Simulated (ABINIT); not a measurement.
# HgS (Fm-3m) in ABINIT: notebook

Aim: see how the results for HgS move with the level of theory and the settings. Levels: LDA, r2SCAN. Tasks: single point.

All numbers are computed with ABINIT 10.8.3 (patched build); they aren't measurements. Logs are shortened: lines on timing, memory, paths and dates and some standing lists are left out, and cuts for length are marked. The log counts tension as positive stress, the text compression.

### 1 The structure

The structure is cubic, space group Fm-3m (No. 225). Conventional cell: a = 5.582 Å, b = 5.582 Å, c = 5.582 Å, α = 90.00°, β = 90.00°, γ = 90.00°. Around Hg (site symmetry m-3m) lie 6 S at 2.79 Å. S (site symmetry m-3m) is surrounded by 6 Hg at 2.79 Å.

Measurements of this composition are mostly on another form, of space group No. 152.

### 2 Single point, LDA

Input file run.abi:

```
# Pseudopotentials
pp_dirpath "./"
pseudos "Hg.LDA_PW-JTH.xml, S.LDA_PW-JTH.xml"

# Structure
acell 3*1.0
rprim
     0.0000000000     5.2737815282     5.2737815282
     5.2737815282     0.0000000000     5.2737815282
     5.2737815282     5.2737815282     0.0000000000
ntypat 2
znucl 80 16
natom 2
typat 1 2
xred
     0.0000000000     0.0000000000     0.0000000000
     0.5000000000     0.5000000000     0.5000000000

# Plane-wave basis
ecut 20.0
pawecutdg 40.0

# k points
kptopt 1
ngkpt 6 6 6
nshiftk 1
shiftk 0.0 0.0 0.0

# Exchange and correlation
ixc 7

# Bands and occupations
nband 13
occopt 3
tsmear 0.00183747

# SCF cycle
nstep 100
tolvrs 1.0e-9

# Output
iomode 3
prtwf 0
prteig 0
prtebands 0
enunit 2
prtden 1
prtvha 1
prtvclmb 1
prtpot 1
```

Potentials or basis: JTH PAW LDA v2.0.

The run is started by

```
$ abinit run.abi > log 2>&1
```

run.abo:

```text
.Version 10.8.3 of ABINIT
 Symmetries : space group Fm -3 m (#225); Bravais cF (face-center cubic)
================================================================================
 Values of the parameters that define the memory need of the present run
     intxc =       0    ionmov =       0      iscf =      17    lmnmax =      18
     lnmax =       6     mgfft =      30  mpssoang =       3    mqgrid =    3001
     natom =       2  nloc_mem =       2    nspden =       1   nspinor =       1
    nsppol =       1      nsym =      48    n1xccc =       1    ntypat =       2
    occopt =       3   xclevel =       1
       mpw =        1272          nfft =       27000          nkpt =          16
 PAW method is used; the additional fine FFT grid is defined by:
   mgfftf=        45    nfftf =     91125
================================================================================
================================================================================

--------------------------------------------------------------------------------
------------- Echo of variables that govern the present computation ------------
--------------------------------------------------------------------------------
 -outvars: echo values of preprocessed input variables --------
            acell      1.0000000000E+00  1.0000000000E+00  1.0000000000E+00 Bohr
              amu      2.00590000E+02  3.20660000E+01
             ecut      2.00000000E+01 Hartree
           enunit           2
              ixc           7
         kptrlatt        6    0    0      0    6    0      0    0    6
          kptrlen      4.47495202E+01
            natom           2
            nband          13
            ngfft          30      30      30
          ngfftdg          45      45      45
             nkpt          16
            nstep         100
             nsym          48
           ntypat           2
           occopt           3
        pawecutdg      4.00000000E+01 Hartree
        prtebands           0
           prteig           0
           prtpot           1
         prtvclmb           1
           prtvha           1
            prtwf           0
            rprim      0.0000000000E+00  5.2737815282E+00  5.2737815282E+00
                       5.2737815282E+00  0.0000000000E+00  5.2737815282E+00
                       5.2737815282E+00  5.2737815282E+00  0.0000000000E+00
          spgroup         225
           tolvrs      1.00000000E-09
           tsmear      1.83747000E-03 Hartree
            typat      1  2
           useylm           1
           xangst      0.0000000000E+00  0.0000000000E+00  0.0000000000E+00
                       2.7907649981E+00  2.7907649981E+00  2.7907649981E+00
            xcart      0.0000000000E+00  0.0000000000E+00  0.0000000000E+00
                       5.2737815282E+00  5.2737815282E+00  5.2737815282E+00
             xred      0.0000000000E+00  0.0000000000E+00  0.0000000000E+00
                       5.0000000000E-01  5.0000000000E-01  5.0000000000E-01
            znucl       80.00000   16.00000

================================================================================

 chkinp: Checking input parameters for consistency.

================================================================================
== DATASET  1 ==================================================================

--- !DatasetInfo
iteration_state: {dtset: 1, }
dimensions: {natom: 2, nkpt: 16, mband: 13, nsppol: 1, nspinor: 1, nspden: 1, mpw: 1272, }
cutoff_energies: {ecut:  20.0, pawecutdg:  40.0, }
electrons: {nelect:   1.80000000E+01, charge:   0.00000000E+00, occopt:   3.00000000E+00, tsmear:   1.83747000E-03, }
meta: {optdriver: 0, ionmov: 0, optcell: 0, iscf: 17, paral_kgb: 0, }
...

 Exchange-correlation functional for the present dataset will be:
  LDA: Perdew-Wang 92 LSD fit to Ceperley-Alder data - ixc=7
  J.P.Perdew and Y.Wang, PRB 45, 13244 (1992)

 Real(R)+Recip(G) space primitive vectors, cartesian coordinates (Bohr,Bohr^-1):
 R(1)=  0.0000000  5.2737815  5.2737815  G(1)= -0.0948086  0.0948086  0.0948086
 R(2)=  5.2737815  0.0000000  5.2737815  G(2)=  0.0948086 -0.0948086  0.0948086
 R(3)=  5.2737815  5.2737815  0.0000000  G(3)=  0.0948086  0.0948086 -0.0948086
 Unit cell volume ucvol=  2.9335696E+02 bohr^3
 Angles (23,13,12)=  6.00000000E+01  6.00000000E+01  6.00000000E+01 degrees

 Coarse grid specifications (used for wave-functions):

 getcut: wavevector=  0.0000  0.0000  0.0000  ngfft=  30  30  30
         ecut(hartree)=     20.000   => boxcut(ratio)=   2.00026

 Fine grid specifications (used for densities):

 getcut: wavevector=  0.0000  0.0000  0.0000  ngfft=  45  45  45
[... 53 lines left out ...]

 At SCF step   22       nres2   =  7.14E-10 < tolvrs=  1.00E-09 =>converged.

 Cartesian components of stress tensor (hartree/bohr^3)
  sigma(1 1)=  2.34407463E-04  sigma(3 2)=  0.00000000E+00
  sigma(2 2)=  2.34407463E-04  sigma(3 1)=  0.00000000E+00
  sigma(3 3)=  2.34407463E-04  sigma(2 1)=  0.00000000E+00

--- !ResultsGS
iteration_state: {dtset: 1, }
comment   : Summary of ground state results
lattice_vectors:
- [  0.0000000,   5.2737815,   5.2737815, ]
- [  5.2737815,   0.0000000,   5.2737815, ]
- [  5.2737815,   5.2737815,   0.0000000, ]
lattice_lengths: [   7.45825,    7.45825,    7.45825, ]
lattice_angles: [ 60.000,  60.000,  60.000, ] # degrees, (23, 13, 12)
lattice_volume:   2.9335696E+02
convergence: {deltae:  9.421E-10, res2:  7.135E-10, residm:  1.241E-08, diffor: null, }
etotal    :  -5.27570035E+01
entropy   :   0.00000000E+00
fermie    :   1.59332991E-01
cartesian_stress_tensor: # hartree/bohr^3
- [  2.34407463E-04,   0.00000000E+00,   0.00000000E+00, ]
- [  0.00000000E+00,   2.34407463E-04,   0.00000000E+00, ]
- [  0.00000000E+00,   0.00000000E+00,   2.34407463E-04, ]
pressure_GPa:  -6.8965E+00
xred      :
- [  0.0000E+00,   0.0000E+00,   0.0000E+00, Hg]
- [  5.0000E-01,   5.0000E-01,   5.0000E-01,  S]
cartesian_forces: # hartree/bohr
- [ -0.00000000E+00,  -0.00000000E+00,  -0.00000000E+00, ]
- [ -0.00000000E+00,  -0.00000000E+00,  -0.00000000E+00, ]
force_length_stats: {min:   0.00000000E+00, max:   0.00000000E+00, mean:   0.00000000E+00, }
...

 Integrated electronic density in atomic spheres:
 ------------------------------------------------
 Atom  Sphere_radius  Integrated_density
    1        2.40020          9.87342744
    2        1.90380          3.46339750

================================================================================

 ----iterations are completed or convergence reached----

 Mean square residual over all n,k,spin=   85.666E-12; max=  12.414E-09
 reduced coordinates (array xred) for    2 atoms
       0.000000000000      0.000000000000      0.000000000000
       0.500000000000      0.500000000000      0.500000000000
 rms dE/dt=  0.0000E+00; max dE/dt=  0.0000E+00; dE/dt below (all hartree)
    1       0.000000000000      0.000000000000      0.000000000000
    2       0.000000000000      0.000000000000      0.000000000000

 cartesian coordinates (angstrom) at end:
    1      0.00000000000000     0.00000000000000     0.00000000000000
    2      2.79076499811135     2.79076499811135     2.79076499811135

 cartesian forces (hartree/bohr) at end:
    1     -0.00000000000000    -0.00000000000000    -0.00000000000000
    2     -0.00000000000000    -0.00000000000000    -0.00000000000000
 frms,max,avg= 0.0000000E+00 0.0000000E+00   0.000E+00  0.000E+00  0.000E+00 h/b

 cartesian forces (eV/Angstrom) at end:
    1     -0.00000000000000    -0.00000000000000    -0.00000000000000
    2     -0.00000000000000    -0.00000000000000    -0.00000000000000
 frms,max,avg= 0.0000000E+00 0.0000000E+00   0.000E+00  0.000E+00  0.000E+00 e/A
 length scales=  1.000000000000  1.000000000000  1.000000000000 bohr
              =  0.529177210544  0.529177210544  0.529177210544 angstroms
 Fermi (or HOMO) energy (hartree) =   0.15933   Average Vxc (hartree)=  -0.38245
 Eigenvalues (hartree) for nkpt=  16  k points:
 kpt#   1, nband= 13, wtk=  0.00463, kpt=  0.0000  0.0000  0.0000 (reduced coord)
  -0.32438   -0.06867   -0.06867   -0.06858   -0.06858   -0.06858    0.11371    0.11371
   0.11371    0.11866    0.50711    0.50711    0.50711
      occupation numbers for kpt#   1
   2.00000    2.00000    2.00000    2.00000    2.00000    2.00000    2.00000    2.00000
   2.00000    2.00000    0.00000    0.00000    0.00000
 prteigrs : prtvol=0 or 1, do not print more k-points.

 Fermi (or HOMO) energy (eV) =   4.33567   Average Vxc (eV)= -10.40711
 Eigenvalues (   eV  ) for nkpt=  16  k points:
 kpt#   1, nband= 13, wtk=  0.00463, kpt=  0.0000  0.0000  0.0000 (reduced coord)
  -8.82685   -1.86873   -1.86873   -1.86622   -1.86622   -1.86622    3.09422    3.09422
   3.09422    3.22883   13.79928   13.79928   13.79928
 prteigrs : prtvol=0 or 1, do not print more k-points.

--- !EnergyTerms
iteration_state     : {dtset: 1, }
comment             : Components of total free energy in Hartree
kinetic             :  1.48975158749965E+01
hartree             :  8.81825151822168E+00
xc                  : -6.83203817364300E+00
Ewald energy        : -4.65603620242186E+01
psp_core            :  2.72730911740480E+00
local_psp           : -2.79293432220846E+01
PAW spherical_terms :  2.12231643112928E+00
internal            : -5.27563504781940E+01
'-kT*entropy'       : -6.85161953979887E-04
total_energy        : -5.27570356401480E+01
total_energy_eV     : -1.43559207399705E+03
...

--- !EnergyTermsDC
iteration_state     : {dtset: 1, }
comment             : '"Double-counting" decomposition of free energy'
band_energy         : -8.67747606439308E-01
Ewald energy        : -4.65603620242186E+01
psp_core            :  2.72730911740480E+00
xc_dc               : -8.01303890356416E+00
PAW spherical_terms : -4.24789041990543E-02
internal            : -5.27563183210163E+01
'-kT*entropy'       : -6.85161953979887E-04
total_energy_dc     : -5.27570034829703E+01
total_energy_dc_eV  : -1.43559119895567E+03
...

--- !EnergyTermsWithPAWCore
iteration_state     : {dtset: 1, }
comment             : 'Components of total free energy, including PAW core contributions'
Total energy        : -2.00100159754591E+04
Total energy DC     : -2.00100159433019E+04
Total energy (eV)   : -5.44500273496468E+05
Total energy DC (eV): -5.44500272621427E+05
...

 Cartesian components of stress tensor (hartree/bohr^3)
  sigma(1 1)=  2.34407463E-04  sigma(3 2)=  0.00000000E+00
  sigma(2 2)=  2.34407463E-04  sigma(3 1)=  0.00000000E+00
  sigma(3 3)=  2.34407463E-04  sigma(2 1)=  0.00000000E+00

-Cartesian components of stress tensor (GPa)         [Pressure= -6.8965E+00 GPa]
- sigma(1 1)=  6.89650566E+00  sigma(3 2)=  0.00000000E+00
- sigma(2 2)=  6.89650566E+00  sigma(3 1)=  0.00000000E+00
- sigma(3 3)=  6.89650566E+00  sigma(2 1)=  0.00000000E+00

== END DATASET(S) ==============================================================
================================================================================

 -outvars: echo values of variables after computation  --------
            acell      1.0000000000E+00  1.0000000000E+00  1.0000000000E+00 Bohr
           etotal     -5.2757003483E+01
            fcart     -0.0000000000E+00 -0.0000000000E+00 -0.0000000000E+00
                      -0.0000000000E+00 -0.0000000000E+00 -0.0000000000E+00
            rprim      0.0000000000E+00  5.2737815282E+00  5.2737815282E+00
                       5.2737815282E+00  0.0000000000E+00  5.2737815282E+00
                       5.2737815282E+00  5.2737815282E+00  0.0000000000E+00
           strten      2.3440746285E-04  2.3440746285E-04  2.3440746285E-04
                       0.0000000000E+00  0.0000000000E+00  0.0000000000E+00
           xangst      0.0000000000E+00  0.0000000000E+00  0.0000000000E+00
                       2.7907649981E+00  2.7907649981E+00  2.7907649981E+00
             xred      0.0000000000E+00  0.0000000000E+00  0.0000000000E+00
                       5.0000000000E-01  5.0000000000E-01  5.0000000000E-01
 Calculation completed.
```

Wall time 11 s (1 thread of Arm Neoverse V2, shared host); peak memory 0.09 GiB.

Results:

| Item | Value |
| --- | --- |
| Free energy | -1435.5912 eV |
| Pressure | -6.9 GPa |
| Band gap on the k mesh | none (metal or under the smearing width) |
| Valence electrons inside the program's atomic spheres | Hg 9.87; S 3.46 |

Levels at points of the mesh, in eV from the Fermi level:
| k point | band 6 | band 7 | band 8 | band 9 | band 10 | band 11 | band 12 | band 13 |
| --- | --- | --- | --- | --- | --- | --- | --- | --- |
| (0.00, 0.00, 0.00) | -6.20 | -1.24 | -1.24 | -1.24 | -1.11 | 9.46 | 9.46 | 9.46 |
| (0.50, 0.00, 0.00) | -5.87 | -4.90 | 0.10 | 0.10 | 2.97 | 4.56 | 5.44 | 5.44 |
| (0.50, 0.50, 0.00) | -5.20 | -4.40 | -2.49 | -2.49 | -1.85 | 6.55 | 8.77 | 10.30 |

The run has no spin-orbit coupling, so splittings on Hg are missing.

[end of part 1 of 2]
